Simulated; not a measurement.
The system is HfCo.

```
Hf Co
1.0
     1.58300   -4.69880    0.00000
     1.58300    4.69880    0.00000
     0.00000    0.00000    4.18000
Hf Co
2 2
Direct
  0.14052 0.85948 0.25000
  0.85948 0.14052 0.75000
  0.41517 0.58483 0.25000
  0.58483 0.41517 0.75000
```

The cell comes from a database or a generator and needn't be the stable form of this composition.

Base run:

```yaml
Program: an electronic-structure code
Functional: LDA
Potentials_or_basis: built-in PAW
Cutoff: "420 eV (not typed: the program's choice for these potentials)"
k_mesh: 7 × 7 × 5
Occupations: fermi-dirac, width 0.05 eV
Spin: collinear spin, antiferromagnetic start
Starting_moments: "[0.0, 0.0, 2.0, -2.0] μB"
Hubbard_terms: Co d U = 3 eV, Hf d U = 3 eV
```

Its results: band gap on the k mesh none (metal or under the smearing width); pressure -3.3 GPa; net moment 0.00 μB per cell; site moments Hf +0.04, -0.04; Co +0.61, -0.61 μB; largest force 0.079 eV/Å.

Question: The run is repeated on the same cell with these changes: hubbard terms from Co d U = 3 eV, Hf d U = 3 eV to Co d U = 4 eV, Hf d U = 4 eV. What comes out?

Answer: Band gap on the k mesh none (metal or under the smearing width); pressure 0.0 GPa; net moment 0.00 μB per cell; site moments Hf +0.06, -0.06; Co +0.83, -0.83 μB; largest force 0.125 eV/Å.

Caveats: the magnetic or orbital state may not be the lowest; the PAW data sets come from PBE, with cores solved anew for the run's functional, which leaves a small shift of forces and pressure; the U is typed as a test and isn't derived for this compound.

Timing: of two timed runs behind this (LDA+U single point; inputs of 4 atoms), the shorter took 2.8 min of wall time and the longer 3.2 min, on 2 threads of Arm Neoverse V1. Launch command: `dft run input.yaml --threads 2 --pin off --max-ram 5632MiB --backend cpu --events-out ev --progress --plain --runs-dir out`. The hosts were shared with other jobs. The program was a development build.
